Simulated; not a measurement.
Gradients around a point defect in LiBr with sulfur replacing Br

Defect: sulfur replacing Br, cell charge -1, 54 atoms; a supercell of LiBr (rock salt type, Fm-3m) built from a Materials Project structure (computed, not necessarily an observed phase), with all atoms left at the host's positions.

Space group Fm-3m (No. 225); a = 16.3361 Å.

```csv
site,Wyckoff,site symmetry,x,y,z
Li1,32f,.3m,0.3333,0.8333,0.8333
Li2,24e,4m.m,0.5000,0.0000,0.8333
Li6,48h,m.m2,0.8333,0.1667,0.0000
Li27,4a,m-3m,0.0000,0.5000,0.5000
S,4b,m-3m,0.5000,0.0000,0.0000
Br29,48i,m.m2,0.6667,0.1667,0.0000
Br32,32f,.3m,0.8333,0.1667,0.1667
Br42,24e,4m.m,0.0000,0.5000,0.3333
```

One atom of each set is listed; the run and its k-mesh use a cell of 54 atoms with edges of 11.55, 11.55, 11.55 Å.

All values are calculated (DFT, PBE, plane waves and PAW, scalar-relativistic, 420 eV cutoff, Γ-centred 2×2×2 k-points, Fermi–Dirac smearing 0.01 eV, cell charge -1), not measured.

V_zz is the principal component of the electric field gradient with the largest magnitude, η = (V_xx − V_yy)/V_zz and C_Q = eQV_zz/h.

Moments used: Q(33S) = -69.40 mb; Q(7Li) = -40.10 mb; Q(79Br) = 308.7 mb.

Problem. List the sites by distance from the defect with their parameters.

Solution. The run is not spin-polarised.

```json
{"site": "S", "atoms alike": "1", "distance (Å)": "0.00", "V_zz (10²¹ V/m²)": "0.00", "η": "–", "C_Q (MHz)": "0"}
{"site": "Li2", "atoms alike": "6", "distance (Å)": "2.72", "V_zz (10²¹ V/m²)": "-0.13", "η": "0.00", "C_Q (MHz)": "0.122"}
{"site": "Br29", "atoms alike": "12", "distance (Å)": "3.85", "V_zz (10²¹ V/m²)": "-3.27", "η": "0.00", "C_Q (MHz)": "-24.4"}
{"site": "Li1", "atoms alike": "8", "distance (Å)": "4.72", "V_zz (10²¹ V/m²)": "<0.005", "η": "–", "C_Q (MHz)": "≈0"}
{"site": "Br42", "atoms alike": "6", "distance (Å)": "5.45", "V_zz (10²¹ V/m²)": "-0.48", "η": "0.00", "C_Q (MHz)": "-3.61"}
{"site": "Li6", "atoms alike": "12", "distance (Å)": "6.09", "V_zz (10²¹ V/m²)": "0.013", "η": "0.62", "C_Q (MHz)": "-0.012"}
{"site": "Br32", "atoms alike": "8", "distance (Å)": "6.67", "V_zz (10²¹ V/m²)": "0.87", "η": "0.00", "C_Q (MHz)": "6.47"}
{"site": "Li27", "atoms alike": "1", "distance (Å)": "8.17", "V_zz (10²¹ V/m²)": "0.00", "η": "–", "C_Q (MHz)": "0"}
```

In the pure host every site is cubic and has no gradient, so all of these come from the defect and its images; values under about 0.05 can also be numerical noise.

The impurity has 6 Li at 2.72 Å.

The defect repeats with the cell of 54 atoms, so it feels its images. Li6, Br32 and Li27 lie about as near to a second image as to the first, so V_zz and η there (zeros too) aren't those beside a lone defect. A uniform background compensates the cell's charge. The neighbours have not yet relaxed around the defect (largest force 0.80 eV/Å), and relaxing can change the values around it severalfold.

The run behind this (54 atoms in its input) took 71 s of wall time on one thread of Arm Neoverse V2. Command: `dft run input.yaml --threads 1 --pin off --max-ram 3072MiB --backend cpu --events-out ev --progress --plain --runs-dir out`. The machine was shared with other jobs. The program was a development build.
